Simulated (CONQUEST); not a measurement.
Pt under changes of volume

One of the cells (15.381 Å³/atom); the others are scaled copies at fixed shape and fractional positions:

```
CELL_PARAMETERS angstrom
2.79150 0.00000 0.00000
0.00000 2.79150 0.00000
0.00000 0.00000 3.94777
ATOMIC_POSITIONS crystal
Pt 0.00000 0.00000 0.00000
Pt 0.50000 0.50000 0.50000
```

```yaml
Program: CONQUEST 1.3
Functional: PBEsol
Potentials_or_basis: PseudoDojo NC PBEsol, DZP, grid of 32 × 32 × 40 points
k_mesh: 10 × 10 × 7
Occupations: fermi-dirac, width 0.05 eV
Spin: no spin polarisation
```

```tsv
volume (Å³/atom)	energy over the lowest point (meV/atom)	pressure (GPa)
14.175	60.71	23.2
14.477	25.30	15.1
14.778	4.50	7.7
15.381	0.00	-4.5
15.683	13.34	-9.2
15.985	?	?
```

**Question.** What does the run at 15.985 Å³/atom give?

**Answer.** Energy over the lowest point 34.77 meV/atom; pressure -13.4 GPa.

Worked out: A Birch-Murnaghan fit of order 3 (a polynomial in V^(-2/3)) to the other rows has its minimum at 15.13 Å³/atom with B0 = V·E''(V) = 294 GPa and B' = 5.4. It gives 35.48 meV/atom at 15.985 Å³/atom, against the run's 34.77, and -dE/dV = -13.9 GPa, against -13.4.

Energies are extrapolated to zero smearing.

Caveats: the basis of atomic orbitals isn't converged, which shifts pressures, moduli and gaps; the run breaks the cell's symmetry a little (some runs).

Cost: 6 timed runs behind this (PBEsol equation of state) needed 50 to 58 s of wall time each (median 52 s), on one thread of Intel Xeon 6975P-C (Granite Rapids). Launch command: `OMP_NUM_THREADS=1 Conquest`. The hosts were shared with other jobs.
